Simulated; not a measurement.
**Calculated quadrupolar parameters for Sr2Si**

The cell is a COD entry, its atoms then relaxed with PBE in this cell.

Space group Pnma (No. 62); a = 8.1300, b = 5.1600, c = 9.5400 Å.

```csv
site,Wyckoff,site symmetry,x,y,z
Sr1,4c,.m.,0.8493,0.2500,0.0781
Sr5,4c,.m.,0.9807,0.2500,0.6740
Si,4c,.m.,0.2465,0.2500,0.1016
```

One atom of each set is listed.

The numbers come from a DFT calculation (r2SCAN, plane waves and PAW, scalar-relativistic, 500 eV cutoff, Γ-centred 4×6×3 k-points, Fermi–Dirac smearing 0.02 eV).

Conventions: |V_zz| ≥ |V_yy| ≥ |V_xx|, η = (V_xx − V_yy)/V_zz, C_Q = eQV_zz/h.

Sr-87: I = 9/2, Q = 305.0 mb. Q values from Pyykkö, Mol. Phys. 116, 1328 (2018).

| site | atoms | first shell | V_xx, V_yy, V_zz (10²¹ V/m²) | η | C_Q (MHz) |
| --- | --- | --- | --- | --- | --- |
| Sr1 | 4 | 4 Si at 3.17–3.24 Å | -1.09, -1.83, 2.92 | 0.25 | 21.5 |
| Sr5 | 4 | 3 Si at 3.25–3.47 Å; also 5 Sr at 3.76–3.84 Å, 2 Si at 3.83 Å | -0.65, -1.77, 2.43 | 0.46 | 17.9 |
| Si | 4 | 9 Sr at 3.17–3.83 Å | -0.100, -0.19, 0.29 | 0.31 | – |

Si has no stable isotope with a ground-state quadrupole moment in the table, so no C_Q is given.

Without spin–orbit coupling (the program notes it for Sr) the gradients can shift by some per cent, and by up to a factor of two, as the program warns. With a gap of 0.6 eV on this mesh, small gradients can still move by 0.1 × 10²¹ V/m² or more as the k-mesh gets denser.

The run took 99 s of wall time (99 s of CPU time) and 1.6 GiB at its peak, on 1 thread of Intel Xeon Platinum 8259CL CPU @ 2.50GHz (Skylake/Cascade Lake) (x86_64; 44 cores open to the job, memory cap 2.5 GiB, no GPU), a shared host with a load of 0.5 a core.
